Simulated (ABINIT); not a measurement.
The system is HgTe.

```
CELL_PARAMETERS angstrom
0.00000 3.18000 3.18000
3.18000 0.00000 3.18000
3.18000 3.18000 0.00000
ATOMIC_POSITIONS crystal
Hg 0.00000 0.00000 0.00000
Te 0.50000 0.50000 0.50000
```

Measurements of this composition are mostly on another form, of space group No. 216.

```yaml
Program: ABINIT 10.8.3 (patched build)
Task: single point
Functional: PBE
Potentials_or_basis: JTH PAW PBE v2.0
Cutoff: 517 eV
k_mesh: 7 × 7 × 7
Occupations: fermi-dirac, width 0.05 eV
Spin: no spin polarisation
```

On this cell: pressure -3.7 GPa; largest force zero by symmetry; band gap on the k mesh none (metal or under the smearing width).

The same run follows on a disturbed copy (atoms moved at random, drawn with an rms of 0.05 Å):

```
Hg Te
1.0
     0.00000    3.18000    3.18000
     3.18000    0.00000    3.18000
     3.18000    3.18000    0.00000
Hg Te
1 1
Direct
  0.98352 0.01582 0.01322
  0.50324 0.50903 0.48898
```

Q: What changes?

A: The energy (extrapolated to zero smearing) moves by +2.0 meV/atom; pressure -3.6 GPa; largest force 0.078 eV/Å; band gap on the k mesh none (metal or under the smearing width).

Forces in eV/Å, atoms in the order of the input:
```
Hg  -0.072 -0.008  0.027
Te   0.072  0.008 -0.027
```

Stress tensor (GPa, compression positive):
```
-3.44  0.00  0.02
 0.00 -3.72  0.00
 0.02  0.00 -3.67
```

Of two timed runs behind this (PBE single point; inputs of 2 atoms), the shorter needed 35 s of wall time and the longer 3.3 min, on one thread of Arm Neoverse V1. Launch command: `abinit run.abi > log 2>&1`. The hosts were shared with other jobs, which can slow a run.
